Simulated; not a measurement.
# TiSe2 (P-3m1): settings compared

The runs below take TiSe2 through band structure, single point, equation of state, with BLYP+D4, LDA+U.

The COD entry that gives the cell may itself be a prediction, so a difference from it is no test against experiment.

Program: an electronic-structure code. These are calculated values, not measurements. Logs are shortened: lines on timing, memory, paths and dates and some standing lists are left out, and cuts for length are marked.

## (1) Starting point

Symmetry: P-3m1, No. 164, trigonal system. Conventional cell: a = 3.536 Å, b = 3.536 Å, c = 6.004 Å, α = 90.00°, β = 90.00°, γ = 120.00°. Se (site symmetry 3m) is surrounded by 3 Ti at 2.55 Å. Ti (site symmetry -3m) is surrounded by 6 Se at 2.55 Å.

## (2) Band structure, BLYP+D4 (atoms moved at random)

The input, input.yaml:

```yaml
crystal:
  lattice: { a: 3.536, b: 3.536, c: 6.004, alpha: 90.0, beta: 90.0, gamma: 119.9999999999 }
  atoms:
    - { symbol: Se, position: [0.671339, 0.339262, 0.745828] }
    - { symbol: Se, position: [0.333754, 0.663584, 0.257799] }
    - { symbol: Ti, position: [0.006876, 0.004867, 1.6e-05] }
kpoints:
  mp_grid: { grid: [9, 9, 5] }
  band_path:
    path:
      - [0.0, 0.0, 0.0]
      - [0.5, 0.0, 0.0]
      - [0.3333333333, 0.3333333333, 0.0]
      - [0.0, 0.0, 0.0]
      - [0.0, 0.0, 0.5]
      - [0.5, 0.0, 0.5]
      - [0.3333333333, 0.3333333333, 0.5]
      - [0.0, 0.0, 0.5]
    npoints: 12
scf:
  occupations: { method: cold, width: 0.01 }
  lower_state_search: "off"
hamiltonian:
  xc: blyp
  dispersion: d4
  pseudopotentials: { kind: all_electron, datasets: crystal }
output:
  forces: true
  stress: true
  eigenvalues: true
  elf: true
  volumetric_format: npy
```

Potentials or basis: all-electron PAW datasets made for the crystal.

Launch:

```bash
> dft run input.yaml --threads 2 --pin off --max-ram 6144MiB --backend cpu --events-out ev --progress --plain --runs-dir out
```

The program printed:

```text
Warning: RAYON_NUM_THREADS=2 ignored (pool sized by the plan → 2); use --threads N
hamiltonian.pseudopotentials.datasets: crystal makes datasets for this crystal and solves the spheres of its atoms anew in each pass: cutoff 220.0 eV, the density's 1100.0 eV; for an error of 0.50 meV an atom under PBE, 1.5 meV for the cell; an energy difference from a run of another recipe may be off by several times the error for the cell, under r2SCAN by more, where some 0.1 meV an atom stays at smaller errors; Ti in spheres of 1.376 Å, 4 of its electrons in bands, 8 on its site; Se in spheres of 1.164 Å, 6 of its electrons in bands, 10 on its site; only band paths and densities of states list, in semicore columns, the levels of the semicore shells that are solved separately: 3s of Ti, 3p of Ti, 3d of Se
Engine: dft, aarch64-unknown-linux-gnu
Pseudopotentials: kind: all_electron
Pseudopotential: Se, paw, valence charge 16, recommended cutoff 220 eV (normal), crystal/all_electron/pbe/scalar/gaussian/Se, Koelling and Harmon's equation, gaussian nucleus
Pseudopotential: Ti, paw, valence charge 12, recommended cutoff 220 eV (normal), crystal/all_electron/pbe/scalar/gaussian/Ti, Koelling and Harmon's equation, gaussian nucleus
Functional definition: BLYP
  parameter beta = 0.0042
  parameter a = 0.04918
  parameter b = 0.132
  parameter c = 0.2533
  parameter d = 0.349
  exchange = b88_x(beta = beta)
  correlation = lyp_c(a = a, b = b, c = c, d = d)
Crystal: 3 atoms, lattice volume = 65.012 Å³
Basis set: ecut = 220 eV, 501 PW (Γ), exchange–correlation on 40×40×72 points (8 copies of the dense FFT grid, shifted against one another)
Bands: 12, of which v1, the nominal top of the filled ones, is band 8 counted from 1 (7 counted from 0)
Symmetry: 1 space group operations
Space group: P1 (ITA 1), of the structure as read, at distance tolerance 4.0e-5 Å
k-points: 203 of 405 (time reversal used)
Non-local potential: Se, projectors of the file, l = 0: 1, l = 1: 1
Non-local potential: Ti, projectors of the file, l = 0: 1, l = 1: 1, l = 2: 2
PAW form: soft (Blöchl's): semilocal exchange-correlation on the pseudo side does not see the compensation charge
PAW one-centre angular grid: Se, 110 points (default); XC on its mesh's 1847 points in the sphere
PAW one-centre angular grid: Ti, 590 points (default); XC on its mesh's 1951 points in the sphere
Initial density: superposition of atomic densities (neutral atoms: chi_scale 0, normalization atom)
Initial wavefunctions: pseudopotential atomic-orbital guess
Functional: x = b88, c = lyp
iter 1 solved again at ethr=1.33e-2 eV; its pass at ethr=1.00e-1 eV (dr2=2.13e0 eV) is discarded
SCF iter   1: F=—  HF=-155518.919376 eV  |F-HF|=—  |Δ(HF+E_count)|=         —  Δρ=5.19e-2  dr2=2.22e0  ethr=1.33e-2  ⟨swp⟩=2.0  Hψ=13238  notcnv=0
preconditioner: auto → Kerker (q_TF=auto, 2.160 Å⁻¹)  [metal: Δε(μ)=0.010 eV  Ē_g=7.244 eV  σ=0.010 eV  W_gap=0.40  n_scr=10 (ndim 8)  ℏωp=18.4 eV  f_vac=0.000  D(μ)=0.86/eV (n_scr^D=2)]
SCF iter   2: F=—  HF=-155518.527086 eV  |F-HF|=—  |Δ(HF+E_count)|=   3.92e-1  S|Δr|=    0.00e0  Δρ=2.98e-2  dr2=1.54e0  ethr=1.33e-2  ⟨swp⟩=3.4  Hψ=5804  notcnv=0  defer=1
SCF iter   3: F=—  HF=-155518.430202 eV  |F-HF|=—  |Δ(HF+E_count)|=   9.69e-2  S|Δr|=    0.00e0  Δρ=1.42e-2  dr2=2.86e-1  ethr=9.61e-3  ⟨swp⟩=2.0  Hψ=4873  notcnv=0
SCF iter   4: F=—  HF=-155518.392374 eV  |F-HF|=—  |Δ(HF+E_count)|=   3.78e-2  S|Δr|=    0.00e0  Δρ=6.20e-3  dr2=3.77e-2  ethr=1.79e-3  ⟨swp⟩=3.3  Hψ=7737  notcnv=0  defer=8
SCF iter   5: F=—  HF=-155518.390332 eV  |F-HF|=—  |Δ(HF+E_count)|=   2.04e-3  S|Δr|=    0.00e0  Δρ=1.79e-3  dr2=9.03e-3  ethr=2.36e-4  ⟨swp⟩=2.3  Hψ=4956  notcnv=0  defer=4
SCF iter   6: F=—  HF=-155518.392352 eV  |F-HF|=—  |Δ(HF+E_count)|=   2.02e-3  S|Δr|=    0.00e0  Δρ=2.10e-3  dr2=7.98e-3  ethr=5.64e-5  ⟨swp⟩=3.2  Hψ=6438  notcnv=0  defer=14
SCF iter   7: F=—  HF=-155518.391665 eV  |F-HF|=—  |Δ(HF+E_count)|=   6.88e-4  S|Δr|=    0.00e0  Δρ=7.14e-4  dr2=1.12e-3  ethr=4.99e-5  ⟨swp⟩=2.1  Hψ=4887  notcnv=0  defer=8
iter 8 solved again at ethr=2.74e-7 eV; its pass at ethr=6.97e-6 eV (dr2=4.39e-5 eV) is discarded
SCF iter   8: F=—  HF=-155518.391642 eV  |F-HF|=—  |Δ(HF+E_count)|=   2.27e-5  S|Δr|=    0.00e0  Δρ=2.01e-4  dr2=4.88e-5  ethr=2.74e-7  ⟨swp⟩=3.1  Hψ=11532  notcnv=0  defer=8
SCF iter   9: F=—  HF=-155518.391637 eV  |F-HF|=—  |Δ(HF+E_count)|=   5.48e-6  S|Δr|=    0.00e0  Δρ=4.53e-5  dr2=1.75e-6  ethr=2.74e-7  ⟨swp⟩=2.2  Hψ=4119  notcnv=0  defer=7
SCF iter  10: F=-155518.391637 eV  HF=-155518.391637 eV  |F-HF|=1.08e-9  |Δ(HF+E_count)|=   5.16e-7  S|Δr|=    0.00e0  Δρ=8.48e-6  dr2=8.92e-8  ethr=1.10e-8  ⟨swp⟩=3.9  Hψ=5512  notcnv=0  defer=7
SCF 1 converged in 10 iterations: F = -155518.391630 eV  dr2 = 8.92e-8
  Residual-converged pass: ⟨swp⟩=5.2  Hψ=8591  notcnv=0  max |occ|·‖R‖ = 6.3e-6 eV (tolerance 6.5e-6 eV)  dr2=7.93e-8  dr2_onsite=1.38e-8  max |Δocc| = 1.4e-9
NSCF: frozen V_eff on 85 k-points
SCF converged after 10 iterations
Stability not checked: this state was not tested for a lower state beside it, because cold or Methfessel-Paxton smearing, or corrected tetrahedra, fill the levels in a way that the test cannot read (fill_not_monotonic; see scf.lower_state_search)
Free energy (F): -155518.391630 eV
Harris-Foulkes:  -155518.391630 eV  (|F-HF|=1.08e-9)
Internal energy: -155518.391619 eV  (E = F + TS)
E sigma→0 (E₀):  -155518.391626 eV
Entropy (-TS):   -0.000011 eV (-0.004 meV/atom)
Past the cutoff: the bands carry plane waves up to 1.75 times it, of which those up to 1.5 times it add -0.000480 eV an atom, each by itself; the spheres take 0.000129 eV an atom off the energy for waves past 1.75 times it
By the cutoff:   a pressure is off by up to 0.006 GPa (1.2 times the spheres' own share and the shells' term, over an atom's volume, and 0.004 GPa: a bound that held against runs at twice the plane waves)
Past the cutoffs: a stress includes 0.0040 GPa for waves and charges beyond them, in addition to the slope of what the spheres take
In the spheres:  the bands' charges fall short by 2.5e-7 e at most (sound up to 1e-3), those of shells solved beside the bands by 4.1e-7 e (sound up to 5e-4)
Fermi energy:    10.651359 eV
--- Per-component energies (eV) ---
  E_band       = 86.485356
  E_kinetic    = 237.252461
  E_local      = -4772.158784  (includes V_loc(G=0)·N_el)
  E_nonlocal   = 38.468798
  E_hartree    = 2255.641215
  E_xc         = -207.291979
  E_vxc        = -235.946416  (∫ρ·V_xc dr)
  E_paw        = -162405.375143  (= ΣΔE_a)
  E_vpaw       = -13637.339085  (= ΣTr[D̂ρ^β])
  E_ewald      = -4607.877187
  E_disp       = -1.970469  (pairwise vdW)
  E_smearing   = -0.000011  (= −TS)
  E_closure    = 13944.919469  (closes the sum)
  Σ components = -155518.391630   (vs F -155518.391630, Δ=0.00e0)
  The terms above E_closure are by the made datasets' own strengths, without shells solved beside the bands.
--- Forces (eV/Å), atoms counted from 1 ---
  atom   1  Se     0.02065548    -0.05900586    -0.18575205
  atom   2  Se     0.01296481     0.09676231     0.05650132
  atom   3  Ti    -0.03362199    -0.03775825     0.12925397
  max |Σ_I F_I| component: 3.23e-6 eV/Å
--- Stress (GPa, compression-positive) ---
        1.011657       0.012054      -0.025608
        0.012054       1.300544       0.539390
       -0.025608       0.539390       0.372239
  P = ⅓ Tr σ = 0.8948 GPa (8.948 kbar)
  It holds what live shells' own plane waves past their cutoff add
--- Band table (eV; the first three rows and the last of 203) ---
  k-point 0: bands = ["-3.3676", "-1.9885", "5.3547", "8.2747", "8.2921", "10.7482", "10.9797", "11.0030", "11.0772", "11.0881"]
  k-point 1: bands = ["-3.2743", "-2.1416", "5.7197", "8.2924", "8.3120", "9.7811", "10.9241", "10.9464", "11.0518", "11.0600"]
  k-point 2: bands = ["-3.0416", "-2.4660", "6.6263", "8.3171", "8.3425", "8.4145", "10.8204", "10.8301", "11.0307", "11.0418"]
  k-point 202: bands = ["-2.1135", "-1.6795", "5.9778", "6.5689", "7.6177", "8.0716", "8.8312", "9.2256", "11.0207", "11.9692"]
```

Wall time 45 s (2 threads of Arm Neoverse V1, shared host); peak memory 1.1 GiB.

Results:

```
Free energy             : -155518.3916 eV
Pressure                : 0.9 GPa
Largest force           : 0.196 eV/Å
Band gap along the path : none (metal or under the smearing width)
```

Forces in eV/Å, atoms in the order of the input:
```
Se   0.021 -0.059 -0.186
Se   0.013  0.097  0.057
Ti  -0.034 -0.038  0.129
```

Stress tensor (GPa, compression positive):
```
 1.01  0.01 -0.03
 0.01  1.30  0.54
-0.03  0.54  0.37
```

Levels at the corners of the path, in eV from the Fermi level:
```
point  band 5  band 6  band 7  band 8  band 9  band 10  band 11  band 12
    Γ   -2.36    0.10    0.33    0.35    0.43     0.44     0.60     3.14
    M   -2.80   -2.69   -2.36   -1.42    0.06     1.24     1.64     3.08
    K   -3.88   -2.62   -2.57   -2.37    1.04     1.51     1.53     2.44
    Γ   -2.36    0.10    0.33    0.35    0.43     0.44     0.60     3.14
    A   -2.32   -2.30    0.15    0.16    0.38     0.39     1.15     3.47
    L   -2.75   -2.57   -1.22   -1.01   -0.17     1.24     1.61     2.96
    H   -3.77   -3.11   -2.17   -2.14    1.05     1.17     1.17     3.25
    A   -2.32   -2.30    0.15    0.16    0.38     0.39     1.15     3.47
```

Caveat: pairwise dispersion overbinds metals, which lowers pressure and volume.

## (3) Single point, LDA+U, collinear spin, ferromagnetic start, 20.37 Å³/atom (volume scaled by 0.94)

The input, input.yaml:

```yaml
crystal:
  lattice:
    - [3.4638164804, 0.0, 0.0]
    - [-1.7319082402, 2.9997530661, 0.0]
    - [0.0, 0.0, 5.8814349967]
  atoms:
    - { symbol: Se, position: [0.6666666667, 0.3333333333, 0.7448] }
    - { symbol: Se, position: [0.3333333333, 0.6666666667, 0.2552] }
    - { symbol: Ti, position: [0.0, 0.0, 0.0], spin: 1.0 }
kpoints:
  mp_grid: { grid: [9, 9, 5] }
scf:
  occupations: { method: methfessel_paxton, width: 0.1 }
hamiltonian:
  xc: lda
  pseudopotentials:
    kind: all_electron
    lapw: { basis_error: 0.001 }
    dirac_shells: { Se: ["3p"], Ti: ["2p"] }
  hubbard:
    occupation_matrices:
      s2_up:
        matrix:
          - [0.640768, 0.136929, 0.306241, -0.274518, 0.150636]
          - [0.136929, 0.623141, -0.232476, 0.075237, 0.369839]
          - [0.306241, -0.232476, 0.32819, -0.206536, -0.101959]
          - [-0.274518, 0.075237, -0.206536, 0.173582, 0.013165]
          - [0.150636, 0.369839, -0.101959, 0.013165, 0.254319]
      s2_down:
        matrix:
          - [0.02, 0.0, 0.0, 0.0, 0.0]
          - [0.0, 0.02, 0.0, 0.0, 0.0]
          - [0.0, 0.0, 0.02, 0.0, 0.0]
          - [0.0, 0.0, 0.0, 0.02, 0.0]
          - [0.0, 0.0, 0.0, 0.0, 0.02]
    sites:
      - { site: 2, l: d, u_eff: 3.5, starting_ns: [{ spin: up, occupation_matrix: s2_up }, { spin: down, occupation_matrix: s2_down }] }
    ns_hold: { iters: 6 }
    double_counting: fll
    projectors: atomic
magnetization:
  spin_polarized: true
output:
  forces: true
  stress: true
  eigenvalues: true
```

Potentials or basis: all-electron LAPW, inner shells corrected to Dirac's equation.

Launch:

```bash
> dft run input.yaml --threads 2 --pin off --max-ram 6144MiB --backend cpu --events-out ev --progress --plain --runs-dir out
```

The program printed:

```text
Warning: crystal.symmetry: narrowed to the stabiliser of the occupation matrices — unitary ops 12 → 2; lowered by the specified shell (site 2, l: d); largest admitted image defect 2.2e-16, smallest excluded 4.6e-1 — at a splitting's scale: the group the occupation matrices' own texture admits
Warning: RAYON_NUM_THREADS=2 ignored (pool sized by the plan → 2); use --threads N
Se: projections on atomic orbitals take those of the free atom 1s2 2s2 2p6 3s2 3p6 3d10 4s2 4p4, of charge +0.00 (hamiltonian.pseudopotentials.projection_atoms)
Ti: projections on atomic orbitals take those of the free atom 1s2 2s2 2p6 3s2 3p6 3d2 4s2, of charge +0.00 (hamiltonian.pseudopotentials.projection_atoms)
[... 120 lines left out ...]
  k-point 1 ↑: bands = ["-195.6312", "-195.6312", "-135.6738", "-135.6738", "-135.6736", "-135.6736", "-135.6576", "-135.6570", "-46.2342", "-36.4488", "-36.4488", "-36.4484", "-36.4484", "-36.4361", "-36.4361", "-36.4355", "-36.4355", "-36.4289", "-36.4285", "-22.7982", "-22.7733", "-22.7733", "-3.2833", "-1.9359", "5.9036", "8.2915", "8.2915", "10.2037", "11.4666", "11.4666", "11.6956", "11.6956", "12.4152", "14.5136", "14.5136", "16.7338", "17.7225"]
  k-point 2 ↑: bands = ["-195.6312", "-195.6312", "-135.6738", "-135.6738", "-135.6736", "-135.6736", "-135.6576", "-135.6571", "-46.2334", "-36.4489", "-36.4489", "-36.4482", "-36.4482", "-36.4359", "-36.4359", "-36.4357", "-36.4357", "-36.4290", "-36.4284", "-22.7983", "-22.7733", "-22.7733", "-3.0182", "-2.3170", "6.9342", "8.3177", "8.3177", "8.6532", "11.3365", "11.3365", "11.6886", "11.6887", "12.6080", "14.7208", "14.7208", "17.0429", "18.6346"]
  k-point 202 ↓: bands = ["-195.6344", "-195.6315", "-135.6738", "-135.6736", "-135.6735", "-135.6732", "-135.6577", "-135.6575", "-46.2281", "-36.4485", "-36.4474", "-36.4469", "-36.4467", "-36.4366", "-36.4363", "-36.4359", "-36.4353", "-36.4279", "-36.4276", "-22.8760", "-22.8042", "-22.7721", "-1.9773", "-1.4598", "6.0866", "6.5447", "7.7974", "8.0733", "9.0704", "9.5999", "11.7138", "12.6974", "13.1626", "13.4959", "14.3194", "17.4444", "18.1105"]
Occupation matrices written to <dir>
```

Wall time 7 min (2 threads of Arm Neoverse V1, shared host); peak memory 1.7 GiB.

What came out:

```yaml
Free_energy: -155271.7019 eV
Pressure: 4.1 GPa
Largest_force: 0.527 eV/Å
Band_gap_on_the_k_mesh: none (metal or under the smearing width)
Net_moment: 0.00 μB per cell
Absolute_moment: 0.00 μB per cell
```

Caveat: the starting moments weren't kept.

## (4) Single point, LDA+U, collinear spin, ferromagnetic start, 20.80 Å³/atom (volume scaled by 0.96)

Changes to input.yaml since step 3:

```diff
@@ -2,5 +2,5 @@
   lattice:
-    - [3.4638164804, 0.0, 0.0]
-    - [-1.7319082402, 2.9997530661, 0.0]
-    - [0.0, 0.0, 5.8814349967]
+    - [3.4882103579, 0.0, 0.0]
+    - [-1.744105179, 3.0208787837, 0.0]
+    - [0.0, 0.0, 5.9228549177]
   atoms:
```

Launch:

```bash
> dft run input.yaml --threads 2 --pin off --max-ram 6144MiB --backend cpu --events-out ev --progress --plain --runs-dir out
```

Wall time 6.7 min (2 threads of Arm Neoverse V1, shared host); peak memory 1.7 GiB.

The run converged. Its results:

```
Free energy            : -155271.7276 eV
Pressure               : 2.2 GPa
Largest force          : 0.303 eV/Å
Band gap on the k mesh : none (metal or under the smearing width)
Net moment             : 0.00 μB per cell
Absolute moment        : 0.00 μB per cell
```

Caveat: the starting moments weren't kept.

## (5) Single point, LDA+U, collinear spin, ferromagnetic start, 21.24 Å³/atom (volume scaled by 0.98)

Changes to input.yaml since step 4:

```diff
@@ -2,5 +2,5 @@
   lattice:
-    - [3.4882103579, 0.0, 0.0]
-    - [-1.744105179, 3.0208787837, 0.0]
-    - [0.0, 0.0, 5.9228549177]
+    - [3.5122677413, 0.0, 0.0]
+    - [-1.7561338707, 3.0417130889, 0.0]
+    - [0.0, 0.0, 5.9637034838]
   atoms:
```

Launch:

```bash
> dft run input.yaml --threads 2 --pin off --max-ram 6144MiB --backend cpu --events-out ev --progress --plain --runs-dir out
```

Run time: 7.5 min. Hardware: 2 threads of Arm Neoverse V1, shared host; peak memory 1.7 GiB.

Results (log left out):

```yaml
Free_energy: -155271.7388 eV
Pressure: 0.5 GPa
Largest_force: 0.094 eV/Å
Band_gap_on_the_k_mesh: none (metal or under the smearing width)
Net_moment: 0.00 μB per cell
Absolute_moment: 0.00 μB per cell
```

Caveat: the starting moments weren't kept.

## (6) Single point, LDA+U, collinear spin, ferromagnetic start, 21.67 Å³/atom

Changes to input.yaml since step 5:

```diff
@@ -2,5 +2,5 @@
   lattice:
-    - [3.5122677413, 0.0, 0.0]
-    - [-1.7561338707, 3.0417130889, 0.0]
-    - [0.0, 0.0, 5.9637034838]
+    - [3.536, 0.0, 0.0]
+    - [-1.768, 3.0622658278, 0.0]
+    - [0.0, 0.0, 6.004]
   atoms:
```

Potentials or basis: all-electron LAPW, inner shells corrected to Dirac's equation.

Launch:

```bash
> dft run input.yaml --threads 2 --pin off --max-ram 6144MiB --backend cpu --events-out ev --progress --plain --runs-dir out
```

It took 7 min on 2 threads of Arm Neoverse V1, shared host; peak memory 1.7 GiB.

It converged, with:

| Item | Value |
| --- | --- |
| Free energy | -155271.7368 eV |
| Pressure | -1.0 GPa |
| Largest force | 0.102 eV/Å |
| Band gap on the k mesh | none (metal or under the smearing width) |
| Net moment | 0.00 μB per cell |
| Absolute moment | 0.00 μB per cell |

Caveat: the starting moments weren't kept.

## (7) Single point, LDA+U, collinear spin, ferromagnetic start, 22.10 Å³/atom (volume scaled by 1.02)

Changes to input.yaml since step 6:

```diff
@@ -2,5 +2,5 @@
   lattice:
-    - [3.536, 0.0, 0.0]
-    - [-1.768, 3.0622658278, 0.0]
-    - [0.0, 0.0, 6.004]
+    - [3.559417901, 0.0, 0.0]
+    - [-1.7797089505, 3.082546325, 0.0]
+    - [0.0, 0.0, 6.0437627482]
   atoms:
```

Launch:

```bash
> dft run input.yaml --threads 2 --pin off --max-ram 6144MiB --backend cpu --events-out ev --progress --plain --runs-dir out
```

It took 7.1 min on 2 threads of Arm Neoverse V1, shared host; peak memory 1.7 GiB.

It converged, with:

| Item | Value |
| --- | --- |
| Free energy | -155271.7230 eV |
| Pressure | -2.4 GPa |
| Largest force | 0.285 eV/Å |
| Band gap on the k mesh | none (metal or under the smearing width) |
| Net moment | 0.00 μB per cell |
| Absolute moment | 0.00 μB per cell |

Caveat: the starting moments weren't kept.

## (8) Single point, LDA+U, collinear spin, ferromagnetic start, 22.54 Å³/atom (volume scaled by 1.04)

Changes to input.yaml since step 7:

```diff
@@ -2,5 +2,5 @@
   lattice:
-    - [3.559417901, 0.0, 0.0]
-    - [-1.7797089505, 3.082546325, 0.0]
-    - [0.0, 0.0, 6.0437627482]
+    - [3.5825316519, 0.0, 0.0]
+    - [-1.791265826, 3.1025634204, 0.0]
+    - [0.0, 0.0, 6.0830090605]
   atoms:
```

Launch:

```bash
> dft run input.yaml --threads 2 --pin off --max-ram 6144MiB --backend cpu --events-out ev --progress --plain --runs-dir out
```

Run time: 7.8 min. Hardware: 2 threads of Arm Neoverse V1, shared host; peak memory 1.7 GiB.

The run converged. Its results:

```
Free energy            : -155271.6987 eV
Pressure               : -3.6 GPa
Largest force          : 0.456 eV/Å
Band gap on the k mesh : none (metal or under the smearing width)
Net moment             : 0.00 μB per cell
Absolute moment        : 0.00 μB per cell
```

Caveat: the starting moments weren't kept.

## (9) Equation of state, LDA+U, collinear spin, ferromagnetic start

Potentials or basis: all-electron LAPW, inner shells corrected to Dirac's equation.

No new run: the results of the series are fitted here.

What came out:

| Item | Value |
| --- | --- |
| Equilibrium volume | 21.38 Å³/atom |
| Bulk modulus at fixed shape and positions | 77 GPa |
| Pressure derivative of the bulk modulus | 4.2 |

Energy against volume, from the lowest point:
```csv
volume (Å³/atom),energy (meV/atom)
20.371,12.29
20.804,3.72
21.237,0.00
21.671,0.65
22.104,5.24
22.538,13.37
```

Caveat: the cell was scaled at fixed shape and fractional positions, which overstates the stiffness of a crystal with free parameters, most of all of layers and chains; the starting moments weren't kept.
